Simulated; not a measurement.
**Gd: the effect of functional**

Crystal: Gd.

```
Gd
1.0
    -2.02500    2.02500    2.02500
     2.02500   -2.02500    2.02500
     2.02500    2.02500   -2.02500
Gd
1
Direct
  0.00000 0.00000 0.00000
```

This isn't the form of Gd at room conditions, which is hcp.

Alike in all runs:

```yaml
Program: an electronic-structure code
Task: band structure
Potentials_or_basis: all-electron LAPW, scalar-relativistic
Cutoff: 163 eV (chosen from the basis error)
Basis_error_allowed: 0.001 eV/atom
k_mesh: 9 × 9 × 9
Occupations: fermi-dirac, width 0.05 eV
Spin: collinear spin, ferromagnetic start
Starting_moments: "[7.0] μB"
```

One run gave: pressure -2.3 GPa; moment 7.60 μB. Which functional did it use?
A. r2SCAN
B. PBEsol
C. LDA

B.

```csv
functional,pressure (GPa),moment (μB)
PBEsol,-2.3,7.60
LDA,-4.2,7.53
r2SCAN,0.4,7.99
```

Caveats: an open f shell can end in a state above the lowest.

Runs at the PBE level aren't shown here.

Wall-clock times: LDA band structure, 6.5 s; PBEsol band structure, 8.4 s; r2SCAN band structure, 15 s. They ran on 2 threads of Intel Xeon Platinum 8488C (Sapphire Rapids). This isn't a like-for-like benchmark. The hosts were shared with other jobs. The program was a development build.
